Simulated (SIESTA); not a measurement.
# TiAu under changes of volume

One of the cells (17.572 Å³/atom); the others are scaled copies at fixed shape and fractional positions:

```
Au Ti
1.0
     3.27555    0.00000    0.00000
     0.00000    3.27555    0.00000
     0.00000    0.00000    3.27555
Au Ti
1 1
Direct
  0.00000 0.00000 0.00000
  0.50000 0.50000 0.50000
```

Measurements of this composition are mostly on another form, of space group No. 51.

```yaml
Program: SIESTA 5.4.2
Functional: PBE
Potentials_or_basis: PseudoDojo 0.4 standard (PBE files)
Basis: DZP (energy shift 0.002 Ry)
Grid_cutoff: 800 Ry
Energy_shift: 0.002 Ry
k_mesh: 8 × 8 × 8
Occupations: fermi-dirac, width 0.05 eV
Spin: no spin polarisation
```

| volume (Å³/atom) | energy over the lowest point (meV/atom) | pressure (GPa) |
| --- | --- | --- |
| 16.194 | 39.08 | 11.8 |
| 16.538 | 18.33 | 7.9 |
| 16.883 | 5.43 | 4.4 |
| 17.572 | 0.00 | -1.5 |
| 17.917 | ? | ? |
| 18.261 | 16.83 | -6.0 |

Q: What does the run at 17.917 Å³/atom give?

A: Energy over the lowest point 5.99 meV/atom; pressure -3.9 GPa.

Worked out: A Birch-Murnaghan fit of order 3 (a polynomial in V^(-2/3)) to the other rows has its minimum at 17.37 Å³/atom with B0 = V·E''(V) = 139 GPa and B' = 5.0. It gives 5.96 meV/atom at 17.917 Å³/atom, against the run's 5.99, and -dE/dV = -4.0 GPa, against -3.9.

Energies are extrapolated to zero smearing.

Caveats: semicore shells carry a single zeta, which can move pressures by several GPa and volumes by a few percent; the basis of atomic orbitals isn't converged, which shifts pressures, moduli and gaps.

Timing: 6 timed runs behind this (PBE single point; inputs of 2 atoms) took 2.2 to 2.8 min of wall time each (median 2.5 min), on one thread of Arm Neoverse N1. Launch command of the longest: `siesta < TiAu.fdf > TiAu.out 2>&1`. The hosts were shared with other jobs, which can slow a run.
